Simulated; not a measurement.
Ti2Ag: single point with PBE

Crystal: Ti2Ag.

```
CELL_PARAMETERS angstrom
-1.47266 1.47266 5.91196
1.47266 -1.47266 5.91196
1.47266 1.47266 -5.91196
ATOMIC_POSITIONS crystal
Ag 0.00000 0.00000 0.00000
Ti 0.67151 0.67151 0.00000
Ti 0.32849 0.32849 0.00000
```

The cell comes from a database or a generator and needn't be the stable form of this composition.

```json
{"Program": "unnamed code", "Task": "single point", "Functional": "PBE", "Potentials or basis": "built-in PAW", "Cutoff": "420 eV (not typed: the program's choice for these potentials)", "k mesh": "13 × 13 × 13", "Occupations": "fermi-dirac, width 0.05 eV", "Spin": "no spin polarisation"}
```

The pressure is 1.9 GPa and the largest force is 0.049 eV/Å. The band gap on the k mesh is none (metal or under the smearing width).

Forces on the atoms (eV/Å):
```
Ag   0.000  0.000  0.000
Ti   0.000  0.000  0.049
Ti   0.000  0.000 -0.049
```

Stress tensor (GPa, compression positive):
```
1.68 0.00 0.00
0.00 1.68 0.00
0.00 0.00 2.23
```

Levels at points of the mesh, in eV from the Fermi level:
```
           k point  band 19  band 20  band 21  band 22  band 23  band 24
(0.00, 0.00, 0.00)    -3.16    -1.61    -1.52     0.31     0.76     1.17
```

Run time: 4.3 s on 2 threads of Intel(R) Xeon(R) Processor @ 2.70GHz (shared host), peak memory 0.5 GiB.
